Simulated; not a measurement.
**Sr2CdPt2, a database entry at a rescaled volume**

```
Pt Cd Sr
1.0
    -2.27358    2.95945    4.58117
     4.54716    0.00000    0.00000
     2.27358    2.95945   -4.58117
Pt Cd Sr
2 1 2
Direct
  0.73034 0.50000 0.73034
  0.26966 0.50000 0.26966
  0.00000 0.00000 0.00000
  0.69995 0.19995 0.30005
  0.30005 0.80005 0.69995
```

Single point with PBE, spin-orbit coupling. Cutoff 420 eV, PAW datasets, 5×5×5 Γ-centred k mesh, fermi-dirac filling (width 0.1 eV).

The state carries no moments; the state need not be the lowest.

Stress: The pressure is 2.0 GPa (compression positive), so with the atoms held at these fractions the cell would first expand. The principal stresses 1.6, 1.8, 2.7 GPa differ, so its shape would change too.
Charges: Bader charges in e: Sr +1.27, Cd -0.05, Pt -1.25. In the mean Sr gives up most and Pt takes most.
Forces: The largest is on Pt1 (and as large on other atoms): 0.19 eV/Å, components (0.00, -0.19, 0.00). It makes 0° with the line to a nearest neighbour, Pt2 at 2.73 Å, pointing towards it.
Formation energy: -0.70 eV an atom against the elements' usual phases (free molecules for gases, crystals otherwise, with no correction for O₂ or N₂), so it is bound against them; other compounds may still compete. Relaxing would lower it.
Electronic structure: It is a metal, with about 2.5 states/eV a cell as the mean within 0.25 eV of the Fermi level.

Origin: a database entry at a rescaled volume. Caveats: the k mesh is coarse if the cell is a metal.

Timing: the run behind this (5 atoms in its input) took 2 min of wall time on 2 threads (processor not recorded). The program was a development build.
